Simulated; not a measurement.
# LuN (rocksalt): zero-pressure volume and bulk modulus with RPBE, part 2 of 2

Aim: take the cell of LuN (rocksalt) to zero pressure with RPBE, then fit an equation of state.

DFT RPBE, scalar-relativistic, plane waves, PAW. The steps go on from the part before.

**6. Volume × 1.02 of the new zero**

Contents of input.yaml:

```yaml
crystal:
  lattice:
    - [0.0, 2.417154493, 2.417154493]
    - [2.417154493, 0.0, 2.417154493]
    - [2.417154493, 2.417154493, 0.0]
  atoms:
    - { symbol: Lu, position: [0.5, 0.5, 0.5] }
    - { symbol: "N", position: [0.0, 0.0, 0.0] }
basis:
  ecutwfc: 420
  ecutrho_ratio: 4
kpoints:
  mp_grid: { grid: [8, 8, 8] }
hamiltonian:
  xc: rpbe
scf:
  occupations: { method: gaussian, width: 0.05 }
output:
  forces: true
  stress: true
  eigenvalues: true
```

The run is started by

```bash
> dft run input.yaml --threads 4 --pin off --max-ram 6144MiB --backend cpu --events-out ev --progress --plain --runs-dir out
```

The program printed:

```text
Warning: RAYON_NUM_THREADS=4 ignored (pool sized by the plan → 4); use --threads N
Engine: dft, aarch64-unknown-linux-gnu
Pseudopotentials: kind: paw
Pseudopotential: Lu, paw, valence charge 25, recommended cutoff 420 eV (normal), Lu.paw
Pseudopotential: N, paw, valence charge 5, recommended cutoff 420 eV (normal), N.paw
Functional definition: RPBE
  parameter kappa = 0.804
  parameter beta = 0.06672455060314922
  exchange = rpbe_x(kappa = kappa, mu = beta*pi^2/3)
  correlation = pbe_c(beta = beta)
Crystal: 2 atoms, lattice volume = 28.245 Å³
Basis set: ecut = 420 eV, 537 PW (Γ), exchange–correlation on 48×48×48 points (8 copies of the dense FFT grid, shifted against one another)
Bands: 19, of which v1, the nominal top of the filled ones, is band 15 counted from 1 (14 counted from 0)
Symmetry: 48 space group operations
Space group: Fm-3m (ITA 225), of the structure as read, at distance tolerance 3.0e-5 Å
k-points: 29 of 512
Non-local potential: Lu, projectors of the file, l = 0: 3, l = 1: 2, l = 2: 2, l = 3: 3
Non-local potential: N, projectors of the file, l = 0: 2, l = 1: 2, l = 2: 1
PAW form: soft (Blöchl's): semilocal exchange-correlation on the pseudo side does not see the compensation charge
PAW frozen core: Lu, regenerated for the run's functional, and the local potential with it (the file was generated under x = pbe(κ = 0.804, μ = 0.2195149727645171), c = pbe(β = 0.06672455060314922))
PAW frozen core: N, regenerated for the run's functional, and the local potential with it (the file was generated under x = pbe(κ = 0.804, μ = 0.2195149727645171), c = pbe(β = 0.06672455060314922))
PAW one-centre angular grid: Lu, 590 points (default); XC on 64 Gauss nodes
PAW one-centre angular grid: N, 110 points (default); XC on 64 Gauss nodes
Initial density: superposition of atomic densities (neutral atoms: chi_scale 0, normalization atom), corrected by the library's trained network
Initial wavefunctions: pseudopotential atomic-orbital guess
Functional: x = rpbe, c = pbe(β = 0.06672455060314922)
SCF iter   1: F=—  HF=-15133.645892 eV  |F-HF|=—  |Δ(HF+E_count)|=         —  Δρ=3.55e-3  dr2=3.54e-3  ethr=1.77e-3  ⟨swp⟩=5.2  Hψ=3116  notcnv=0
preconditioner: auto → none  [insulator: Δε(μ)=0.149 eV  Ē_g=14.341 eV  σ=0.050 eV  W_gap=0.97  n_scr=14 (ndim 8)  ℏωp=37.0 eV  f_vac=0.000  D(μ)=0.03/eV (n_scr^D=0)  ε∞_Penn≈7.6]
SCF iter   2: F=—  HF=-15133.643064 eV  |F-HF|=—  |Δ(HF+E_count)|=   2.83e-3  Δρ=1.38e-3  dr2=3.80e-4  ethr=1.18e-5  ⟨swp⟩=2.5  Hψ=1303  notcnv=0
SCF iter   3: F=—  HF=-15133.643068 eV  |F-HF|=—  |Δ(HF+E_count)|=   4.15e-6  Δρ=4.58e-4  dr2=3.30e-5  ethr=1.27e-6  ⟨swp⟩=2.1  Hψ=931  notcnv=0
SCF iter   4: F=—  HF=-15133.643055 eV  |F-HF|=—  |Δ(HF+E_count)|=   1.34e-5  Δρ=1.39e-4  dr2=2.40e-6  ethr=1.10e-7  ⟨swp⟩=3.1  Hψ=1243  notcnv=0
SCF iter   5: F=—  HF=-15133.643053 eV  |F-HF|=—  |Δ(HF+E_count)|=   1.60e-6  Δρ=2.76e-5  dr2=1.87e-7  ethr=8.01e-9  ⟨swp⟩=3.0  Hψ=1173  notcnv=0
SCF iter   6: F=-15133.643053 eV  HF=-15133.643053 eV  |F-HF|=1.80e-8  |Δ(HF+E_count)|=   4.87e-8  Δρ=6.08e-6  dr2=2.37e-9  ethr=3.33e-10  ⟨swp⟩=8.0  Hψ=3338  notcnv=0
SCF 1 converged in 6 iterations: F = -15133.643053 eV  dr2 = 2.37e-9
SCF converged after 6 iterations
Free energy (F): -15133.643053 eV
Harris-Foulkes:  -15133.643053 eV  (|F-HF|=1.80e-8)
Internal energy: -15133.642951 eV  (E = F + TS)
E sigma→0 (E₀):  -15133.643002 eV
Entropy (-TS):   -0.000102 eV (-0.051 meV/atom)
Fermi energy:    16.052963 eV
--- Per-component energies (eV) ---
  E_band       = 128.968440
  E_kinetic    = 550.144320
  E_local      = -6287.674277  (includes V_loc(G=0)·N_el)
  E_nonlocal   = 617.959150
  E_hartree    = 2624.830011
  E_xc         = -280.851629
  E_vxc        = -337.347735  (∫ρ·V_xc dr)
  E_paw        = -7513.725019  (= ΣΔE_a)
  E_vpaw       = 336.225827  (= ΣTr[D̂ρ^β])
  E_aug_tail   = 0.000154  (compensation charges beyond the density's cutoff)
  E_ewald      = -4844.145711
  E_core_change = -0.179948  (= ΣΔE_core)
  E_smearing   = -0.000102  (= −TS)
  E_closure    = 0.000000  (closes the sum)
  Σ components = -15133.643053   (vs F -15133.643053, Δ=0.00e0)
--- Forces (eV/Å), atoms counted from 1 ---
  atom   1  Lu     0.00000000    -0.00000000    -0.00000000
  atom   2  N     -0.00000000    -0.00000000     0.00000000
  max |Σ_I F_I| component: 1.67e-28 eV/Å
--- Stress (GPa, compression-positive) ---
       -3.001772       0.000000       0.000000
       -0.000000      -3.001772      -0.000000
       -0.000000       0.000000      -3.001772
  P = ⅓ Tr σ = -3.0018 GPa (-30.018 kbar)
--- Band table (eV; the first three rows and the last of 29) ---
  k-point 0: bands = ["-38.7842", "-9.2567", "-9.2567", "-9.2567", "2.1376", "12.2871", "12.2871", "12.2871", "12.4297", "12.5850", "12.5850", "12.5850", "15.9988", "15.9988", "15.9988", "19.0200", "19.2400", "19.2400", "19.2400"]
  k-point 1: bands = ["-38.7788", "-9.3675", "-9.2659", "-9.2659", "2.3857", "12.2374", "12.3050", "12.3050", "12.4384", "12.5698", "12.5698", "12.5855", "14.9350", "15.4695", "15.4695", "19.2568", "19.6510", "19.6510", "20.1529"]
  k-point 2: bands = ["-38.7658", "-9.6225", "-9.2881", "-9.2881", "3.0018", "12.0190", "12.3642", "12.3642", "12.4608", "12.5370", "12.5370", "12.5868", "13.4168", "14.5197", "14.5197", "19.6621", "20.6921", "20.6921", "21.8672"]
  k-point 28: bands = ["-38.7351", "-9.6534", "-9.6534", "-9.5086", "3.3734", "12.2527", "12.4570", "12.4570", "12.5309", "12.5309", "12.5431", "12.5800", "13.5907", "13.7797", "13.7797", "20.1632", "20.1632", "23.7186", "24.4642"]
```

Wall time 0.87 s (4 threads of Arm Neoverse N1, shared host); peak memory 0.3 GiB.

Read off: volume 14.123 Å³/atom, pressure -3.00 GPa, mesh gap 0.11 eV.

**7. Volume × 0.96 of the new zero**

input.yaml: that of step 6 with these lines changed.

```diff
@@ -2,5 +2,5 @@
   lattice:
-    - [0.0, 2.417154493, 2.417154493]
-    - [2.417154493, 0.0, 2.417154493]
-    - [2.417154493, 2.417154493, 0.0]
+    - [0.0, 2.3687983748, 2.3687983748]
+    - [2.3687983748, 0.0, 2.3687983748]
+    - [2.3687983748, 2.3687983748, 0.0]
   atoms:
```

The run is started by

```bash
> dft run input.yaml --threads 4 --pin off --max-ram 6144MiB --backend cpu --events-out ev --progress --plain --runs-dir out
```

The program printed:

```text
Warning: RAYON_NUM_THREADS=4 ignored (pool sized by the plan → 4); use --threads N
[... 9 set-up lines as earlier in the session ...]
Crystal: 2 atoms, lattice volume = 26.584 Å³
Basis set: ecut = 420 eV, 531 PW (Γ), exchange–correlation on 48×48×48 points (8 copies of the dense FFT grid, shifted against one another)
Bands: 19, of which v1, the nominal top of the filled ones, is band 15 counted from 1 (14 counted from 0)
[... 2 set-up lines as earlier in the session ...]
k-points: 29 of 512
[... 10 set-up lines as earlier in the session ...]
SCF iter   1: F=—  HF=-15133.627874 eV  |F-HF|=—  |Δ(HF+E_count)|=         —  Δρ=3.19e-3  dr2=2.24e-3  ethr=1.77e-3  ⟨swp⟩=5.2  Hψ=3118  notcnv=0
preconditioner: auto → none  [insulator: Δε(μ)=0.066 eV  Ē_g=14.539 eV  σ=0.050 eV  W_gap=0.65  n_scr=14 (ndim 8)  ℏωp=38.1 eV  f_vac=0.000  D(μ)=0.17/eV (n_scr^D=0)  ε∞_Penn≈7.9]
SCF iter   2: F=—  HF=-15133.625255 eV  |F-HF|=—  |Δ(HF+E_count)|=   2.62e-3  Δρ=1.33e-3  dr2=3.41e-4  ethr=7.45e-6  ⟨swp⟩=3.0  Hψ=1416  notcnv=0
SCF iter   3: F=—  HF=-15133.625243 eV  |F-HF|=—  |Δ(HF+E_count)|=   1.15e-5  Δρ=3.11e-4  dr2=1.49e-5  ethr=1.14e-6  ⟨swp⟩=2.1  Hψ=888  notcnv=0
SCF iter   4: F=—  HF=-15133.625241 eV  |F-HF|=—  |Δ(HF+E_count)|=   1.96e-6  Δρ=7.39e-5  dr2=6.01e-7  ethr=4.97e-8  ⟨swp⟩=3.3  Hψ=1320  notcnv=0
SCF iter   5: F=—  HF=-15133.625241 eV  |F-HF|=—  |Δ(HF+E_count)|=   3.84e-7  Δρ=3.04e-5  dr2=1.64e-7  ethr=2.00e-9  ⟨swp⟩=3.0  Hψ=1284  notcnv=0
SCF iter   6: F=-15133.625241 eV  HF=-15133.625241 eV  |F-HF|=6.98e-9  |Δ(HF+E_count)|=   3.53e-8  Δρ=9.30e-6  dr2=7.23e-9  ethr=3.33e-10  ⟨swp⟩=8.0  Hψ=3365  notcnv=0
SCF 1 converged in 6 iterations: F = -15133.625241 eV  dr2 = 7.23e-9
SCF converged after 6 iterations
Free energy (F): -15133.625241 eV
Harris-Foulkes:  -15133.625241 eV  (|F-HF|=6.98e-9)
Internal energy: -15133.625107 eV  (E = F + TS)
E sigma→0 (E₀):  -15133.625174 eV
Entropy (-TS):   -0.000134 eV (-0.067 meV/atom)
Fermi energy:    17.114859 eV
--- Per-component energies (eV) ---
  E_band       = 165.822840
  E_kinetic    = 554.178121
  E_local      = -6129.898568  (includes V_loc(G=0)·N_el)
  E_nonlocal   = 617.644943
  E_hartree    = 2563.794977
  E_xc         = -282.076420
  E_vxc        = -339.034877  (∫ρ·V_xc dr)
  E_paw        = -7514.055309  (= ΣΔE_a)
  E_vpaw       = 335.348063  (= ΣTr[D̂ρ^β])
  E_aug_tail   = 0.000111  (compensation charges beyond the density's cutoff)
  E_ewald      = -4943.033014
  E_core_change = -0.179948  (= ΣΔE_core)
  E_smearing   = -0.000134  (= −TS)
  E_closure    = 0.000000  (closes the sum)
  Σ components = -15133.625241   (vs F -15133.625241, Δ=0.00e0)
--- Forces (eV/Å), atoms counted from 1 ---
  atom   1  Lu     0.00000000    -0.00000000    -0.00000000
  atom   2  N     -0.00000000     0.00000000     0.00000000
  max |Σ_I F_I| component: 1.25e-28 eV/Å
--- Stress (GPa, compression-positive) ---
        6.949219      -0.000000      -0.000000
       -0.000000       6.949219       0.000000
       -0.000000      -0.000000       6.949219
  P = ⅓ Tr σ = 6.9492 GPa (69.492 kbar)
--- Band table (eV; the first three rows and the last of 29) ---
  k-point 0: bands = ["-37.4515", "-7.8976", "-7.8976", "-7.8976", "2.9814", "13.5336", "13.5336", "13.5336", "13.7335", "13.9153", "13.9153", "13.9153", "17.1623", "17.1623", "17.1623", "20.4027", "20.4027", "20.4027", "20.6568"]
  k-point 1: bands = ["-37.4443", "-8.0392", "-7.9087", "-7.9087", "3.2680", "13.4608", "13.5503", "13.5503", "13.7434", "13.8969", "13.8969", "13.9159", "16.1015", "16.5852", "16.5852", "20.4978", "20.8455", "20.8455", "21.7260"]
  k-point 2: bands = ["-37.4267", "-8.3611", "-7.9352", "-7.9352", "3.9738", "13.1205", "13.6094", "13.6094", "13.7689", "13.8579", "13.8579", "13.9174", "14.6249", "15.5639", "15.5639", "20.9322", "21.9651", "21.9651", "23.4864"]
  k-point 28: bands = ["-37.3855", "-8.3901", "-8.3901", "-8.2141", "4.3279", "13.4181", "13.7514", "13.7514", "13.8494", "13.8494", "13.8696", "13.9067", "14.6940", "14.8724", "14.8724", "21.4126", "21.4126", "25.3940", "26.0606"]
```

Run time: 0.87 s. Hardware: 4 threads of Arm Neoverse N1, shared host; peak memory 0.29 GiB.

In short: volume 13.292 Å³/atom, pressure 6.95 GPa, a metal on this mesh.

**8. Volume × 1.04 of the new zero**

input.yaml: that of step 7 with these lines changed.

```diff
@@ -2,5 +2,5 @@
   lattice:
-    - [0.0, 2.3687983748, 2.3687983748]
-    - [2.3687983748, 0.0, 2.3687983748]
-    - [2.3687983748, 2.3687983748, 0.0]
+    - [0.0, 2.4328507412, 2.4328507412]
+    - [2.4328507412, 0.0, 2.4328507412]
+    - [2.4328507412, 2.4328507412, 0.0]
   atoms:
```

The run is started by

```bash
> dft run input.yaml --threads 4 --pin off --max-ram 6144MiB --backend cpu --events-out ev --progress --plain --runs-dir out
```

The program printed:

```text
Warning: RAYON_NUM_THREADS=4 ignored (pool sized by the plan → 4); use --threads N
[... 9 set-up lines as earlier in the session ...]
Crystal: 2 atoms, lattice volume = 28.799 Å³
Basis set: ecut = 420 eV, 537 PW (Γ), exchange–correlation on 48×48×48 points (8 copies of the dense FFT grid, shifted against one another)
Bands: 19, of which v1, the nominal top of the filled ones, is band 15 counted from 1 (14 counted from 0)
[... 1 set-up line as earlier in the session ...]
Space group: Fm-3m (ITA 225), of the structure as read, at distance tolerance 3.1e-5 Å
k-points: 29 of 512
[... 10 set-up lines as earlier in the session ...]
SCF iter   1: F=—  HF=-15133.630681 eV  |F-HF|=—  |Δ(HF+E_count)|=         —  Δρ=3.47e-3  dr2=3.42e-3  ethr=1.77e-3  ⟨swp⟩=5.2  Hψ=3140  notcnv=0
preconditioner: auto → none  [insulator: Δε(μ)=0.210 eV  Ē_g=14.283 eV  σ=0.050 eV  W_gap=1.00  n_scr=14 (ndim 8)  ℏωp=36.6 eV  f_vac=0.000  D(μ)=0.00/eV (n_scr^D=0)  ε∞_Penn≈7.6]
SCF iter   2: F=—  HF=-15133.627819 eV  |F-HF|=—  |Δ(HF+E_count)|=   2.86e-3  Δρ=1.38e-3  dr2=3.76e-4  ethr=1.14e-5  ⟨swp⟩=2.6  Hψ=1302  notcnv=0
SCF iter   3: F=—  HF=-15133.627821 eV  |F-HF|=—  |Δ(HF+E_count)|=   1.86e-6  Δρ=4.01e-4  dr2=2.46e-5  ethr=1.25e-6  ⟨swp⟩=2.1  Hψ=918  notcnv=0
SCF iter   4: F=—  HF=-15133.627817 eV  |F-HF|=—  |Δ(HF+E_count)|=   4.42e-6  Δρ=1.18e-4  dr2=2.66e-6  ethr=8.19e-8  ⟨swp⟩=3.0  Hψ=1302  notcnv=0
SCF iter   5: F=—  HF=-15133.627814 eV  |F-HF|=—  |Δ(HF+E_count)|=   2.43e-6  Δρ=3.39e-5  dr2=3.65e-7  ethr=8.86e-9  ⟨swp⟩=2.7  Hψ=1083  notcnv=0
SCF iter   6: F=-15133.627814 eV  HF=-15133.627814 eV  |F-HF|=3.41e-8  |Δ(HF+E_count)|=   5.59e-8  Δρ=8.10e-6  dr2=8.76e-9  ethr=3.33e-10  ⟨swp⟩=8.6  Hψ=3471  notcnv=0
SCF 1 converged in 6 iterations: F = -15133.627814 eV  dr2 = 8.76e-9
SCF converged after 6 iterations
Free energy (F): -15133.627814 eV
Harris-Foulkes:  -15133.627814 eV  (|F-HF|=3.41e-8)
Internal energy: -15133.627795 eV  (E = F + TS)
E sigma→0 (E₀):  -15133.627805 eV
Entropy (-TS):   -0.000019 eV (-0.009 meV/atom)
Fermi energy:    15.723519 eV
--- Per-component energies (eV) ---
  E_band       = 117.433622
  E_kinetic    = 548.928601
  E_local      = -6337.637329  (includes V_loc(G=0)·N_el)
  E_nonlocal   = 618.019366
  E_hartree    = 2644.218919
  E_xc         = -280.479232
  E_vxc        = -336.834308  (∫ρ·V_xc dr)
  E_paw        = -7513.606008  (= ΣΔE_a)
  E_vpaw       = 336.517768  (= ΣTr[D̂ρ^β])
  E_aug_tail   = 0.000124  (compensation charges beyond the density's cutoff)
  E_ewald      = -4812.892288
  E_core_change = -0.179948  (= ΣΔE_core)
  E_smearing   = -0.000019  (= −TS)
  E_closure    = -0.000000  (closes the sum)
  Σ components = -15133.627814   (vs F -15133.627814, Δ=0.00e0)
--- Forces (eV/Å), atoms counted from 1 ---
  atom   1  Lu     0.00000000    -0.00000000    -0.00000000
  atom   2  N     -0.00000000     0.00000000    -0.00000000
  max |Σ_I F_I| component: 1.67e-28 eV/Å
--- Stress (GPa, compression-positive) ---
       -5.746019       0.000000       0.000000
       -0.000000      -5.746019      -0.000000
       -0.000000      -0.000000      -5.746019
  P = ⅓ Tr σ = -5.7460 GPa (-57.460 kbar)
--- Band table (eV; the first three rows and the last of 29) ---
  k-point 0: bands = ["-39.2016", "-9.6806", "-9.6806", "-9.6806", "1.8755", "11.8929", "11.8929", "11.8929", "12.0200", "12.1675", "12.1675", "12.1675", "15.6390", "15.6390", "15.6390", "18.5139", "18.8781", "18.8781", "18.8781"]
  k-point 1: bands = ["-39.1967", "-9.7830", "-9.6893", "-9.6893", "2.1125", "11.8493", "11.9107", "11.9107", "12.0284", "12.1532", "12.1532", "12.1681", "14.5747", "15.1245", "15.1245", "18.8618", "19.2793", "19.2793", "19.6760"]
  k-point 2: bands = ["-39.1849", "-10.0194", "-9.7103", "-9.7103", "2.7021", "11.6645", "11.9685", "11.9685", "12.0498", "12.1222", "12.1222", "12.1693", "13.0492", "14.1985", "14.1985", "19.2659", "20.2961", "20.2961", "21.3672"]
  k-point 28: bands = ["-39.1570", "-10.0503", "-10.0503", "-9.9146", "3.0762", "11.8755", "12.0491", "12.0491", "12.1169", "12.1169", "12.1270", "12.1635", "13.2582", "13.4445", "13.4445", "19.7744", "19.7744", "23.2003", "23.9692"]
```

It took 0.87 s on 4 threads of Arm Neoverse N1, shared host; peak memory 0.3 GiB.

Result: volume 14.399 Å³/atom, pressure -5.75 GPa, gap on the mesh 0.17 eV.

**9. Energy and pressure against volume**

Energies have the smearing extrapolated to zero and count from the lowest point.

```csv
volume (Å³/atom),energy (meV/atom),pressure (GPa)
13.292,11.52,6.95
13.569,2.87,3.29
13.846,0.00,0.00
14.123,2.60,-3.00
14.399,10.20,-5.75
```

volume (Å³/atom), energy (meV/atom) and a bar:
```
    13.29       11.5 ##############################
    13.57        2.9 #######
    13.85        0.0 
    14.12        2.6 #######
    14.40       10.2 ###########################
```

**10. What came out**

This closing draws on all 2 parts.

| quantity | value |
| --- | --- |
| V0 | 13.849 Å³/atom |
| B0 | 157 GPa |
| gap on the mesh | 0.04 eV |
| time in all | 6.2 s |

In words: RPBE puts the minimum at 13.85 Å³/atom, +2.3 % from the cell given, which stood at -0.5 GPa under PBE, with a bulk modulus of 157 GPa. Against the measured lattice constant a of LuN, 4.7563 Å (quoted in “Pressure-induced formation of cubic lutetium hydrides derived from trigonal LuH3”, 2023, arxiv:2304.04310), the calculated 4.803 Å is off by +1.0 %. The calculation is for 0 K without zero-point motion. The PAW datasets were made for PBE. Spin–orbit coupling is left out, though the cell holds Lu; it splits the 4f levels.
